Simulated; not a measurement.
## HgSe: the change of energy less free atoms and pressure with volume scale

All results are calculated. Periodic Kohn-Sham DFT of a crystal at fixed atoms, scaled to volume_scale times the given cell; pressure positive in compression, energy less spherical unpolarised free atoms, largest_vzz the field gradient of largest size among the nuclei.

The cell before it is scaled or strained (space group Fm-3m, No. 225):
```
HgSe
1.0
      0.0000     2.9046     2.9046
      2.9046     0.0000     2.9046
      2.9046     2.9046     0.0000
Hg Se
1 1
Direct
  0.00000 0.00000 0.00000
  0.50000 0.50000 0.50000
```

Settings of every row: method all-electron LAPW; functional PBEsol; relativity scalar; k mesh 10x10x10; filling fermi-dirac; smearing width 0.03 eV; basis error target 0.25 meV/atom; nucleus gaussian.

Atom start moment: 0 on all atoms.

Limits: no spin-orbit coupling on heavy atoms; the cell comes from a prototype or a list of computed structures and needn't be the stable phase.

```
row  volume scale  V (Å³/atom)  energy less free atoms (eV/atom)  pressure (GPa)
  1          0.96       23.525                           -2.3155          -2.283
  2          0.98       24.015                           -2.3067          -3.446
  3             1       24.506                           -2.2946          -4.457
  4          1.02       24.995                                 ?               ?
  5          1.04       25.485                           -2.2621          -6.098
```

Question: what energy less free atoms and pressure should row 4 give?

Worked fit of energy less free atoms. Take u = (V_r/V)^(2/3) − 1 with V_r = 24.261 Å³ an atom, which is twice the finite (Eulerian) strain; such expansions in the strain, on which the Birch-Murnaghan equation of state is built, carry the rest volume and the bulk modulus. The shown rows have u = 0.02075, 0.00682, -0.00668, -0.03228. Least squares give energy less free atoms = −2.30102 − 0.8966 × u + 9.579 × u² eV/atom; a straight line predicts inner rows, each left out in turn, worse (root mean square 0.0042 against 1.6e-05 eV/atom). All shown rows lie on it to the printed digit. The withheld row has u = -0.01967, so the fit gives −2.30102 − 0.8966 × (-0.01967) + 9.579 × (-0.01967)² = -2.2797 eV/atom.

The calculation gave -2.2796 eV/atom. The fit lies 0.0001 eV/atom (0.19 % of the column's range) below it, one unit of the last digit.

Worked fit of pressure. Take u = (V_r/V)^(2/3) − 1 with V_r = 24.261 Å³ an atom, which is twice the finite (Eulerian) strain; such expansions in the strain, on which the Birch-Murnaghan equation of state is built, carry the rest volume and the bulk modulus. The shown rows have u = 0.02075, 0.00682, -0.00668, -0.03228. Least squares give pressure = −3.9696 + 75.24 × u + 288.63 × u² GPa; a straight line predicts inner rows, each left out in turn, worse (root mean square 0.13 against 0.006 GPa). The rows lie off it by 0.001, -0.003, 0.002, 0.000. The withheld row has u = -0.01967, so the fit gives −3.9696 + 75.24 × (-0.01967) + 288.63 × (-0.01967)² = -5.338 GPa.

The calculation gave -5.336 GPa. The fit lies 0.002 GPa (0.052 % of the column's range) below it; its largest miss of a shown row is 0.003 GPa.

Timing: 5 timed runs behind this (inputs of 2 atoms) needed 33 to 55 s of wall time each (median 37 s), on one thread (processor not recorded). The program was a development build.
